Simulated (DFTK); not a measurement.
**TaC under changes of volume**

One of the cells (10.985 Å³/atom); the others are scaled copies at fixed shape and fractional positions:

```
Ta C
1.0
     0.00000    2.22300    2.22300
     2.22300    0.00000    2.22300
     2.22300    2.22300    0.00000
Ta C
1 1
Direct
  0.00000 0.00000 0.00000
  0.50000 0.50000 0.50000
```

| Quantity | Value |
| --- | --- |
| Program | DFTK 0.8.2 |
| Functional | PBEsol |
| Potentials or basis | dojo.nc.sr.pbesol.v0_4_1.standard.upf (PBEsol) |
| Cutoff | 1116 eV |
| k mesh | 10 × 10 × 10 |
| Occupations | fermi-dirac, width 0.05 eV |
| Spin | no spin polarisation |

| volume (Å³/atom) | energy over the lowest point (meV/atom) | pressure (GPa) |
| --- | --- | --- |
| 10.326 | 39.64 | 22.1 |
| 10.546 | 15.42 | 13.3 |
| 10.766 | 2.59 | 5.4 |
| 10.985 | 0.00 | -1.6 |
| 11.205 | 6.66 | -8.0 |
| 11.425 | ? | ? |
| 11.645 | 44.13 | -19.0 |

**Question.** What does the run at 11.425 Å³/atom give?

**Answer.** Energy over the lowest point 21.64 meV/atom; pressure -13.8 GPa.

Worked out: A Birch-Murnaghan fit of order 3 (a polynomial in V^(-2/3)) to the other rows has its minimum at 10.93 Å³/atom with B0 = V·E''(V) = 343 GPa and B' = 4.2. It gives 21.63 meV/atom at 11.425 Å³/atom, against the run's 21.64, and -dE/dV = -13.7 GPa, against -13.8.

Energies are extrapolated to zero smearing.

Run times: 7 timed runs behind this (PBEsol single point; inputs of 2 atoms) took 32 to 42 s of wall time each (median 39 s), on one thread of AMD EPYC 7R43 (Zen 3). Launch command: `julia --threads=1 run.jl`. The hosts were shared with other jobs.
